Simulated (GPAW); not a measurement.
Runs of GPAW 26.7.0 on SnS2. The structure is hexagonal, space group P6_3mc (No. 186). Conventional cell: a = 3.676 Å, b = 3.676 Å, c = 12.339 Å, α = 90.00°, β = 90.00°, γ = 120.00°. Sn (site symmetry 3m) is surrounded by 6 S at 2.58 Å. S (site symmetry 3m) is surrounded by 3 Sn at 2.58 Å. S (site symmetry 3m) is surrounded by 3 Sn at 2.58 Å. Measurements of this composition are mostly on another form, of space group No. 164.

| task | level | potentials or basis | smearing | maxiter | convergence | response ecut | response k mesh | response bands | gap on the mesh (eV) | pressure (GPa) | largest force (eV/Å) |
| --- | --- | --- | --- | --- | --- | --- | --- | --- | --- | --- | --- |
| single point | LDA | the program's PAW data sets (release 1.2.1) made for this functional, pw | fermi-dirac 0.05 eV | 120 | default | - | - | - | 1.33 | -3.3 | 0.10 |
| single point | PBEsol | PAW data sets generated in the run's folder for this functional, pw | fermi-dirac 0.05 eV | 120 | default | - | - | - | 1.43 | -1.6 | (a) |
| dielectric tensor | PBEsol | PAW data sets generated in the run's folder for this functional, pw | fermi-dirac 0.001 eV | 150 | - | 80 eV | 12 × 12 × 3 | 74 | 1.43 | - | - |
| dielectric tensor | LDA | the program's PAW data sets (release 1.2.1) made for this functional, pw | fermi-dirac 0.001 eV | 150 | - | 80 eV | 12 × 12 × 3 | 74 | 1.33 | - | - |

Alike in all rows: no spin polarisation; cell as given; k mesh 7 × 7 × 2; cutoff (eV) 450.

Question: Fill in the values left out.

Answer: (a) 0.02.

Caveats: spin-orbit coupling is left out, which moves the levels of the heavy elements; an odd mesh through Γ misses points on the zone boundary, where band edges often lie; the cutoff is short for stress and forces, so pressures can be off by a GPa or more (some runs); this functional lacks dispersion, which binds the layers, so the pressure and a relaxed spacing across them are unreliable (some runs); the long-wavelength limit can be off by a per cent or two (some runs).

A k mesh can miss the band edges, and the runs leave out spin-orbit coupling on Sn.

Timing: 4 timed runs behind this (inputs of 6 atoms) took 36 s to 14 min of wall time each, on one thread of AMD EPYC 7R43 (Zen 3) or Arm Neoverse V2. For example: PBEsol single point, 36 s; LDA single point, 40 s. Each time covers all that its run computed. The hosts were shared with other jobs.
